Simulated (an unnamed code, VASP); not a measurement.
## Cross-check of CaO (Lime) between VASP and the unnamed code

Aim: how closely do two programs agree when they are given the same cell, functional and k mesh? The cell is taken from a series of runs on this material, whose earlier steps may have relaxed, scaled, displaced or heated it; both programs get it as it stands.

Main program and level: unnamed code; plane waves, with VASP 6.6.1 beside it; r2SCAN.

## Step 1: The structure

Symmetry: Fm-3m, No. 225, cubic system. Conventional cell: a = 4.795 Å, b = 4.795 Å, c = 4.795 Å, α = 90.00°, β = 90.00°, γ = 90.00°. Nearest to Ca lie 6 O at 2.40 Å. O has 6 Ca at 2.40 Å nearest. Farther neighbours and most contacts between anions are not listed.

## Step 2: unnamed code: elastic constants, r2SCAN

The unnamed code runs on its default PAW (the set named soft_2) files.

Elastic constants are differences of stresses under small strains, so they test the stress and the mesh.

Contents of input.yaml:

```yaml
crystal:
  lattice:
    - [0.0, 2.3974452296, 2.3974452296]
    - [2.3974452296, 0.0, 2.3974452296]
    - [2.3974452296, 2.3974452296, 0.0]
  atoms:
    - { symbol: Ca, position: [0.0, 0.0, 0.0] }
    - { symbol: O, position: [0.5, 0.5, 0.5] }
kpoints:
  mp_grid: { grid: [8, 8, 8] }
hamiltonian:
  xc: r2scan
scf:
  occupations: { method: gaussian, width: 0.02 }
output:
  forces: true
  stress: true
  eigenvalues: true
elastic:
  mode: relaxed_ion
  stencil: two_point
```

Run with:

```console
$ dft run input.yaml --threads 4 --pin off --max-ram 8192MiB --backend cpu --events-out ev --progress --plain --runs-dir out
```

Numbers of over 12 decimals in the logs are rounded to 6 here.

Output:

```text
Engine: dft, aarch64-unknown-linux-gnu
Pseudopotentials: kind: paw
Pseudopotential: Ca, paw, valence charge 10, recommended cutoff 500 eV (meta_gga), Ca.paw
Pseudopotential: O, paw, valence charge 6, recommended cutoff 500 eV (meta_gga), O.paw
Functional definition: r2SCAN
  parameter k0 = 0.174
  parameter k1 = 0.065
  parameter a1 = 4.9479
  exchange = r2scan_x(k0 = k0, k1 = k1, a1 = a1)
  correlation = r2scan_c
Crystal: 2 atoms, lattice volume = 27.560 Å³
Basis set: ecut = 500 eV, 725 PW (Γ), exchange–correlation on 100×100×100 points (64 copies of the dense FFT grid, shifted against one another)
Bands: 12, of which v1, the nominal top of the filled ones, is band 8 counted from 1 (7 counted from 0)
Symmetry: 48 space group operations
Space group: Fm-3m (ITA 225), of the structure as read, at distance tolerance 3.0e-5 Å
k-points: 29 of 512
Non-local potential: Ca, projectors of the file, l = 0: 3, l = 1: 2, l = 2: 2
Non-local potential: O, projectors of the file, l = 0: 2, l = 1: 2, l = 2: 1
PAW form: soft (Blöchl's): semilocal exchange-correlation on the pseudo side does not see the compensation charge
PAW frozen core: Ca, regenerated for the run's functional (the file was generated under x = pbe(κ = 0.804, μ = 0.219515), c = pbe(β = 0.066725))
PAW frozen core: O, regenerated for the run's functional (the file was generated under x = pbe(κ = 0.804, μ = 0.219515), c = pbe(β = 0.066725))
PAW one-centre angular grid: Ca, 302 points (default); XC on 160 Gauss nodes
PAW one-centre angular grid: O, 302 points (default); XC on 160 Gauss nodes
Initial density: superposition of atomic densities (neutral atoms: chi_scale 0, normalization atom), corrected by the library's trained network
Initial wavefunctions: pseudopotential atomic-orbital guess
Functional: x = r2scan, c = r2scan; τ floored in thin density (d = 2e-4 eV/Å³)
SCF iter   1: F=—  HF=-2394.020214 eV  |F-HF|=—  |Δ(HF+E_count)|=         —  Δρ=1.12e-2  dr2=4.26e-2  dr2_τ=6.22e-2  ethr=1.77e-3  ⟨swp⟩=7.2  Hψ=2524  notcnv=0
preconditioner: auto → none  [insulator: Δε(μ)=4.458 eV  Ē_g=19.310 eV  σ=0.020 eV  W_gap=1.00  n_scr=8 (ndim 8)  ℏωp=26.5 eV  f_vac=0.000  D(μ)=0.00/eV (n_scr^D=0)  ε∞_Penn≈2.9]
SCF iter   2: F=—  HF=-2394.098840 eV  |F-HF|=—  |Δ(HF+E_count)|=   7.86e-2  Δρ=1.07e-2  dr2=1.90e-2  dr2_τ=4.26e-3  ethr=2.66e-4  ⟨swp⟩=2.2  Hψ=819  notcnv=0
SCF iter   3: F=—  HF=-2394.094410 eV  |F-HF|=—  |Δ(HF+E_count)|=   4.43e-3  Δρ=2.59e-3  dr2=8.36e-4  dr2_τ=8.86e-5  ethr=1.19e-4  ⟨swp⟩=2.0  Hψ=551  notcnv=0
SCF iter   4: F=—  HF=-2394.094296 eV  |F-HF|=—  |Δ(HF+E_count)|=   1.14e-4  Δρ=4.13e-4  dr2=1.29e-5  dr2_τ=5.74e-6  ethr=5.23e-6  ⟨swp⟩=3.0  Hψ=663  notcnv=0
SCF iter   5: F=—  HF=-2394.094304 eV  |F-HF|=—  |Δ(HF+E_count)|=   8.07e-6  Δρ=6.37e-5  dr2=2.73e-7  dr2_τ=1.07e-7  ethr=8.09e-8  ⟨swp⟩=3.0  Hψ=588  notcnv=0
SCF iter   6: F=—  HF=-2394.094303 eV  |F-HF|=—  |Δ(HF+E_count)|=   1.04e-6  Δρ=1.22e-5  dr2=1.31e-8  dr2_τ=3.57e-9  ethr=1.71e-9  ⟨swp⟩=2.0  Hψ=580  notcnv=0
SCF iter   7: F=—  HF=-2394.094303 eV  |F-HF|=—  |Δ(HF+E_count)|=   5.54e-9  Δρ=1.30e-6  dr2=4.06e-10  dr2_τ=4.66e-11  ethr=8.22e-11  ⟨swp⟩=2.0  Hψ=438  notcnv=0
SCF iter   8: F=—  HF=-2394.094303 eV  |F-HF|=—  |Δ(HF+E_count)|=  3.27e-10  Δρ=2.42e-7  dr2=6.43e-12  dr2_τ=1.42e-12  ethr=2.54e-12  ⟨swp⟩=2.0  Hψ=463  notcnv=0
SCF iter   9: F=—  HF=-2394.094303 eV  |F-HF|=—  |Δ(HF+E_count)|=  9.09e-13  Δρ=6.77e-8  dr2=9.27e-13  dr2_τ=8.06e-14  ethr=4.02e-14 (applied; sched 1.00e-12)  ⟨swp⟩=2.0  Hψ=441  notcnv=0
SCF iter  10: F=-2394.094303 eV  HF=-2394.094303 eV  |F-HF|=9.09e-13  |Δ(HF+E_count)|=  1.36e-12  Δρ=3.23e-9  dr2=1.69e-15  dr2_τ=1.33e-16  ethr=1.00e-12  ⟨swp⟩=3.0  Hψ=1237  notcnv=0
SCF 1 converged in 10 iterations: F = -2394.094303 eV  dr2 = 1.69e-15
  greatest PAW one-centre occupation: 0.995 electrons in one spin orbital (limit 2), on the Ca atom at site 0 (counted from 0), in its partial waves of l = 0
Initial density: handed on by an earlier stage of this run
Initial wavefunctions: those handed on with the density
[...]
preconditioner: auto → none  [insulator: Δε(μ)=4.199 eV  Ē_g=19.173 eV  σ=0.020 eV  W_gap=1.00  n_scr=8 (ndim 8)  ℏωp=26.5 eV  f_vac=0.000  D(μ)=0.00/eV (n_scr^D=0)  ε∞_Penn≈2.9]
[...]
SCF 2 converged in 2 iterations: F = -2394.094303 eV  dr2 = 8.26e-16
Crystal: 2 atoms, lattice volume = 27.505 Å³
Symmetry: 16 space group operations
k-points: 59 of 512
[...]
SCF 3 converged in 9 iterations: F = -2394.094216 eV  dr2 = 4.56e-14
Crystal: 2 atoms, lattice volume = 27.615 Å³
[...]
preconditioner: auto → none  [insulator: Δε(μ)=4.196 eV  Ē_g=19.164 eV  σ=0.020 eV  W_gap=1.00  n_scr=8 (ndim 8)  ℏωp=26.4 eV  f_vac=0.000  D(μ)=0.00/eV (n_scr^D=0)  ε∞_Penn≈2.9]
[...]
SCF 4 converged in 6 iterations: F = -2394.094216 eV  dr2 = 2.66e-14
Symmetry: 8 space group operations
k-points: 95 of 512
[...]
preconditioner: auto → none  [insulator: Δε(μ)=4.195 eV  Ē_g=19.173 eV  σ=0.020 eV  W_gap=1.00  n_scr=8 (ndim 8)  ℏωp=26.5 eV  f_vac=0.000  D(μ)=0.00/eV (n_scr^D=0)  ε∞_Penn≈2.9]
[...]
SCF iter   4: F=—  HF=-2394.094269 eV  |F-HF|=—  |Δ(HF+E_count)|=   2.58e-8  Δρ=5.06e-6  dr2=2.01e-9  dr2_τ=7.75e-10  ethr=4.64e-11  ⟨swp⟩=2.0  Hψ=1798  notcnv=0
SCF iter   5: F=—  HF=-2394.094269 eV  |F-HF|=—  |Δ(HF+E_count)|=   2.13e-9  Δρ=3.49e-6  dr2=8.87e-10  dr2_τ=3.61e-10  ethr=1.25e-11  ⟨swp⟩=2.3  Hψ=1444  notcnv=0
SCF iter   6: F=—  HF=-2394.094269 eV  |F-HF|=—  |Δ(HF+E_count)|=   1.93e-9  Δρ=2.88e-7  dr2=6.01e-12  dr2_τ=2.69e-12  ethr=5.54e-12  ⟨swp⟩=2.0  Hψ=1900  notcnv=0
SCF iter   7: F=-2394.094269 eV  HF=-2394.094269 eV  |F-HF|=4.55e-13  |Δ(HF+E_count)|=  1.55e-11  Δρ=1.13e-8  dr2=9.74e-15  dr2_τ=5.67e-15  ethr=1.00e-12  ⟨swp⟩=2.6  Hψ=4245  notcnv=0
SCF 5 converged in 7 iterations: F = -2394.094269 eV  dr2 = 9.74e-15
iter 1 solved again at ethr=2.58e-12 eV; its pass at ethr=3.10e-3 eV (dr2=4.13e-10 eV) is discarded
SCF iter   1: F=—  HF=-2394.094269 eV  |F-HF|=—  |Δ(HF+E_count)|=         —  Δρ=3.50e-6  dr2=3.29e-10  dr2_τ=1.34e-9  ethr=2.58e-12  ⟨swp⟩=2.5  Hψ=8462  notcnv=0
preconditioner: auto → none  [insulator: Δε(μ)=4.196 eV  Ē_g=19.173 eV  σ=0.020 eV  W_gap=1.00  n_scr=8 (ndim 8)  ℏωp=26.5 eV  f_vac=0.000  D(μ)=0.00/eV (n_scr^D=0)  ε∞_Penn≈2.9]
SCF iter   2: F=—  HF=-2394.094269 eV  |F-HF|=—  |Δ(HF+E_count)|=   1.22e-9  Δρ=1.76e-6  dr2=7.61e-11  dr2_τ=8.74e-11  ethr=2.06e-12  ⟨swp⟩=2.7  Hψ=1871  notcnv=0
SCF iter   3: F=—  HF=-2394.094269 eV  |F-HF|=—  |Δ(HF+E_count)|=  1.73e-10  Δρ=4.00e-7  dr2=3.50e-11  dr2_τ=4.67e-12  ethr=4.76e-13 (applied; sched 1.00e-12)  ⟨swp⟩=2.0  Hψ=1520  notcnv=0
SCF iter   4: F=—  HF=-2394.094269 eV  |F-HF|=—  |Δ(HF+E_count)|=  7.28e-12  Δρ=5.71e-8  dr2=2.43e-13  dr2_τ=1.92e-13  ethr=2.19e-13 (applied; sched 1.00e-12)  ⟨swp⟩=2.0  Hψ=1425  notcnv=0
SCF iter   5: F=-2394.094269 eV  HF=-2394.094269 eV  |F-HF|=4.55e-13  |Δ(HF+E_count)|=  4.55e-13  Δρ=1.57e-8  dr2=1.11e-14  dr2_τ=1.27e-14  ethr=1.00e-12  ⟨swp⟩=4.0  Hψ=3495  notcnv=0
SCF 6 converged in 5 iterations: F = -2394.094269 eV  dr2 = 1.11e-14
SCF converged after 2 iterations
Free energy (F): -2394.094303 eV
Harris-Foulkes:  -2394.094303 eV  (|F-HF|=4.55e-13)
Internal energy: -2394.094303 eV  (E = F + TS)
E sigma→0 (E₀):  -2394.094303 eV
Fermi energy:    9.530015 eV
--- Per-component energies (eV) ---
  E_band       = -112.901431
  E_kinetic    = 457.213061
  E_local      = -887.298890  (includes V_loc(G=0)·N_el)
  E_nonlocal   = 110.435080
  E_hartree    = 294.476012
  E_xc         = -212.388392
  E_vxc        = -302.836598  (∫ρ·V_xc dr)
  E_paw        = -1023.637970  (= ΣΔE_a)
  E_vpaw       = -98.005766  (= ΣTr[D̂ρ^β])
  E_aug_tail   = 0.001010  (compensation charges beyond the density's cutoff)
  E_vtau       = 18.638647  (kinetic-family band-sum trace: ∫τ·v_τ [+ j·A + Jᵃ·Aᵃ] dr)
  E_ewald      = -1132.641609
  E_core_change = -0.252606  (= ΣΔE_core)
  E_smearing   = -0.000000  (= −TS)
  E_closure    = 0.000000  (closes the sum)
  Σ components = -2394.094303   (vs F -2394.094303, Δ=0.00e0)
--- Forces (eV/Å), atoms counted from 1 ---
  atom   1  Ca    -0.00000000     0.00000000     0.00000000
  atom   2  O      0.00000000    -0.00000000    -0.00000000
  max |Σ_I F_I| component: 2.22e-29 eV/Å
--- Stress (GPa, compression-positive) ---
       -0.003937      -0.000000       0.000000
        0.000000      -0.003937       0.000000
        0.000000       0.000000      -0.003937
  P = ⅓ Tr σ = -0.0039 GPa (-0.039 kbar)
--- Band table (eV; the first three rows and the last of 29) ---
  k-point 0: bands = [... 4 lower, -9.0510, 7.4305, 7.4305, 7.4305, 12.9269, 14.3009, 14.3009, 14.3009]
  k-point 1: bands = [... 4 lower, -8.7960, 6.9156, 7.2227, 7.2227, 13.6078, 14.2568, 14.5725, 14.5725]
  k-point 2: bands = [... 4 lower, -8.3046, 5.9248, 6.7739, 6.7739, 14.3309, 15.0871, 15.2867, 15.2867]
  k-point 28: bands = [... 4 lower, -8.3832, 6.1444, 6.3833, 6.3833, 14.3819, 14.3819, 16.6006, 17.7028]
--- Elastic constants: 2 strain directions × 2 members + reference (group order 48) ---
  dense FFT box of the reference and of every strained cell: 25×25×25
  strains applied: 11, 23; error gains: componentwise 1.00 (the most a stress slope's error grows in a printed constant), spectral 1.73 (1 for all six strains in a standard setting)
  C = ∂σ_k/∂η_j (tension-positive GPa; Voigt order 11 22 33 23 13 12):
       231.561     59.594     59.594      0.000      0.000     -0.000
        59.594    231.561     59.594     -0.000      0.000      0.000
        59.594     59.594    231.561      0.000     -0.000     -0.000
        -0.000      0.000      0.000     79.344      0.000     -0.000
         0.000     -0.000     -0.000     -0.000     79.344      0.000
        -0.000     -0.000      0.000     -0.000     -0.000     79.344
  reference stress σ⁰ (GPa):      0.004      0.004      0.004      0.000     -0.000      0.000
  C* (energy form; C + prestress term) asymmetry max|C*_kj − C*_jk| = 2.842e-14 GPa — a small one proves nothing (zero by symmetry where the batch's group is 432, −43m or m−3m); a large one is finite-difference/SCF noise where every solve meets its electron count
  moduli (Voigt/Reuss/Hill, GPa): K = 116.92/116.92/116.92   G = 82.00/81.87/81.94   E = 199.26   ν = 0.216
  mechanically stable: yes (min eigenvalue of sym C = 79.34 GPa)
  strain η (Voigt 11):  stress-route row diagonal C_11 = 231.56 GPa, energy-path curvature d²(F+E_count+ΔE)/dδ²/Ω₀ = 231.55 GPa
         δ    σ_11 (GPa)             F (eV)   n_scf  n_hpsi   n_pw
    -2.000e-3      -0.4655       -2394.0942162       9   16322    725   relax 0 steps, max|allowed force component| 1.89e-29 eV/Å
     2.000e-3       0.4608       -2394.0942158       6   12583    725   relax 0 steps, max|allowed force component| 1.93e-29 eV/Å
  strain η (Voigt 23):  stress-route row diagonal C_44 = 79.34 GPa, energy-path curvature d²(F+E_count+ΔE)/dδ²/Ω₀ = 79.38 GPa
         δ    σ_23 (GPa)             F (eV)   n_scf  n_hpsi   n_pw
    -2.000e-3      -0.1587       -2394.0942694       7   23191    725   relax 0 steps, max|allowed force component| 3.43e-29 eV/Å
     2.000e-3       0.1587       -2394.0942694       5   18063    725   relax 0 steps, max|allowed force component| 5.80e-29 eV/Å
```

Wall time 9.5 s (4 threads of Arm Neoverse N1, shared host); peak memory 0.39 GiB.

Reading the cycles: dr2 is the Hartree energy of the density residual (eV), the measure of convergence; HF is the Harris–Foulkes estimate of the energy, which meets the free energy F at convergence.

(Continued in part 2 of 2.)

[Lines on the potential files, build, host, timing and source positions are cut from VASP's logs without a mark.]

[Logs are printed without paths, hosts, clocks, repeated set-up lines and the standing remarks that a program may print on its own settings, such as how far it seeks lower states.]

[Hosts, paths, dates, database ids (printed as entryN), source tags and the programs' standing remarks are cut or masked in the printed files.]

[VASP runs that did not converge can be left out without a line of their own.]
